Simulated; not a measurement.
# Does relaxation matter for the field gradients of Si3N4 with Se replacing N?

Start: a supercell of Si3N4 (space group P31c) built from a Materials Project structure (computed, not necessarily an observed phase), with all atoms left at the host's positions.

```xyz
56
Lattice="7.7522 0.0000 0.0000 -3.8761 6.7136 0.0000 0.0000 0.0000 11.2377" Properties=species:S:1:pos:R:3 pbc="T T T"
Si   -1.5734    3.8240    1.1035
Si   -1.5734    3.8240    6.7224
Si    0.2223    6.1642    1.1035
Si    0.2223    6.1642    6.7224
Si    6.4357    1.1224    5.5541
Si    6.4357    1.1224   11.1730
Si    4.0984    0.5494    3.9130
Si    4.0984    0.5494    9.5318
Si   -0.3138    1.7014    2.7447
Si   -0.3138    1.7014    8.3635
Si   -2.2458    6.1347    2.7447
Si   -2.2458    6.1347    8.3635
Si    1.3511    3.4390    1.1035
Si    1.3511    3.4390    6.7224
Si    2.5596    5.5912    2.7447
Si    2.5596    5.5912    8.3635
Si    5.2272    3.2746    3.9130
Si    5.2272    3.2746    9.5318
Si    2.3027    2.8896    3.9130
Si    2.3027    2.8896    9.5318
Si    3.5623    5.0123    5.5541
Si    3.5623    5.0123   11.1730
Si    1.6303    0.5789    5.5541
Si    1.6303    0.5789   11.1730
N     1.1586    2.6183    2.6356
N     1.1586    2.6183    8.2545
N    -2.1879    4.4011    2.6356
N    -2.1879    4.4011    8.2545
N     1.6882    2.3125    5.4451
N     1.6882    2.3125   11.0639
N     1.0293    6.4078    2.6356
N     1.0293    6.4078    8.2545
N     0.0000    0.0000    5.5571
N     0.0000    0.0000   11.1759
Se    6.5042    2.1130    4.1290
N     6.5042    2.1130    9.7478
N     0.0000    0.0000    2.7477
N     0.0000    0.0000    8.3665
N     3.8761    2.2379    3.6003
N     3.8761    2.2379    9.2191
N     2.6281    4.6006    1.3196
N     2.6281    4.6006    6.9384
N     4.9054    0.3058    5.4451
N     4.9054    0.3058   11.0639
N     5.0347    4.0953    5.4451
N     5.0347    4.0953   11.0639
N     0.0000    4.4758    0.7908
N     0.0000    4.4758    6.4097
N    -1.2059    2.1373    1.3196
N    -1.2059    2.1373    6.9384
N     2.4539    0.0243    4.1290
N     2.4539    0.0243    9.7478
N     2.6702    4.5763    4.1290
N     2.6702    4.5763    9.7478
N    -1.4222    6.6893    1.3196
N    -1.4222    6.6893    6.9384
```

Atom numbers follow the list; atoms alike are taken as one site, whose name carries the number of the first.

Level of theory: DFT, PBE, plane waves and PAW, scalar-relativistic, 420 eV cutoff, Γ-centred 3×3×2 k-points, Fermi–Dirac smearing 0.01 eV, cell charge +1.

The largest force at the start is 25 eV/Å. Relaxing the ions at fixed cell moves them by 0.696 Å at most (atom 35, Se) and 0.136 Å rms.

```tsv
site	atom	moved (Å)	first shell before	first shell after	V_zz before (10²¹ V/m²)	η before
Si4	4	0.063	4 N at 1.73–1.75 Å	4 N at 1.72–1.75 Å	-1.27	0.84
Si5	5	0.244	3 N at 1.72–1.74 Å, 1 Se at 1.74 Å	3 N at 1.70–1.72 Å, 1 Se at 2.24 Å	-2.14	0.20
Si9	9	0.291	1 Se at 1.72 Å, 3 N at 1.73–1.74 Å	3 N at 1.69–1.73 Å, 1 Se at 2.17 Å	-3.39	0.25
Si15	15	0.043	4 N at 1.72–1.74 Å	4 N at 1.72–1.74 Å	-0.77	0.52
Si16	16	0.034	4 N at 1.72–1.74 Å	4 N at 1.71–1.74 Å	1.08	0.61
Si17	17	0.397	3 N at 1.73–1.75 Å, 1 Se at 1.74 Å	3 N at 1.70–1.75 Å, 1 Se at 2.23 Å; also 1 N at 2.33 Å	-1.78	0.87
Si19	19	0.100	4 N at 1.73–1.75 Å	4 N at 1.72–1.78 Å	-1.34	0.87
N25	25	0.222	3 Si at 1.74–1.75 Å	3 Si at 1.73–1.74 Å	-4.27	0.11
N27	27	0.163	3 Si at 1.74–1.75 Å	3 Si at 1.71–1.75 Å	-4.47	0.28
N33	33	0.050	3 Si at 1.73 Å	3 Si at 1.72–1.74 Å	-5.47	0.16
Se	35	0.696	3 Si at 1.72–1.74 Å	3 Si at 2.17–2.24 Å	-2.75	0.83
N37	37	0.023	3 Si at 1.73 Å	3 Si at 1.69–1.73 Å	-5.41	0.14
N45	45	0.102	3 Si at 1.74–1.75 Å	3 Si at 1.70–1.75 Å	-4.58	0.08
N49	49	0.057	3 Si at 1.72–1.74 Å	3 Si at 1.69–1.75 Å	-4.45	0.29
N50	50	0.182	3 Si at 1.72–1.74 Å	3 Si at 1.70–1.75 Å	-4.30	0.23
N53	53	0.171	3 Si at 1.72–1.74 Å	3 Si at 1.74–1.78 Å	-4.33	0.08
```

Task: How do the gradients change?

Result: 

| site | atom | V_zz after | η after | change of V_zz |
| --- | --- | --- | --- | --- |
| Si4 | 4 | -1.41 | 0.38 | -0.14 |
| Si5 | 5 | 5.18 | 0.23 | +7.32 |
| Si9 | 9 | 3.80 | 0.47 | +7.19 |
| Si15 | 15 | -0.63 | 0.72 | +0.14 |
| Si16 | 16 | 1.50 | 0.82 | +0.42 |
| Si17 | 17 | 6.22 | 0.25 | +8.00 |
| Si19 | 19 | 2.82 | 0.12 | – |
| N25 | 25 | -5.03 | 0.44 | -0.76 |
| N27 | 27 | -4.86 | 0.35 | -0.39 |
| N33 | 33 | -5.25 | 0.18 | +0.22 |
| Se | 35 | -12.26 | 0.72 | -9.51 |
| N37 | 37 | -4.96 | 0.19 | +0.45 |
| N45 | 45 | -3.82 | 0.70 | +0.76 |
| N49 | 49 | -4.03 | 0.24 | +0.42 |
| N50 | 50 | -4.39 | 0.20 | -0.09 |
| N53 | 53 | -2.55 | 0.23 | +1.78 |

The largest change of V_zz along a kept axis is on Se, from -2.75 to -12.26. Where |V_zz| stays above 0.1 and the axes keep their order, η moves most on N45, from 0.08 to 0.70. On N33, N37, N27, N49, N50, Si9, Si5, Si17 and 4 more sites (not all in the table) V_xx and V_yy change places (or their axes turn by over 50°), so the two values of η hide a larger change. V_zz changes sign on Si9 (same axis), Si5 (axis turned by 12°), Si17 (axis turned by 22°). On Si19, Si13, Si18, Si8, Si20, Si10, Si7, Si14 and 3 more sites (not all in the table) the largest principal value lies along another axis in the second run, so the two V_zz can't be compared directly. The table leaves out 40 of the 56 sites, with |V_zz| up to 5.37; their tensors move by 1.75 at most along any direction. The statements above cover all sites. The host's own positions weren't relaxed first, so part of the change far from the defect can be the host's relaxation.

The defect repeats with the cell of 56 atoms, so it feels its images: sites between two images don't show the values beside a lone defect, and zeros or small values of η there can come from the images' arrangement. N and Si carry a gradient in the pure host already, so the values there aren't the defect's effect alone. A uniform background compensates the cell's charge.
Before: The cell keeps the host's lattice, where the PBE pressure is 18 GPa (in a charged cell this depends on the convention for the mean potential). The neighbours have not yet relaxed around the defect (largest force 25 eV/Å), so the values at and beside it are those of a strained start, not of the defect in a real crystal.
After: The cell keeps the host's lattice, where the PBE pressure is 12 GPa (in a charged cell this depends on the convention for the mean potential).

Of two timed runs behind this (inputs of 56 atoms), the shorter took 2.5 min of wall time and the longer 9.9 min, on one thread of AMD EPYC 9R14 (Zen 4). Launch command: `dft run input.yaml --threads 1 --pin off --max-ram 3072MiB --backend cpu --events-out ev --progress --plain --runs-dir out`. The machines were shared with other jobs. The program was a development build.
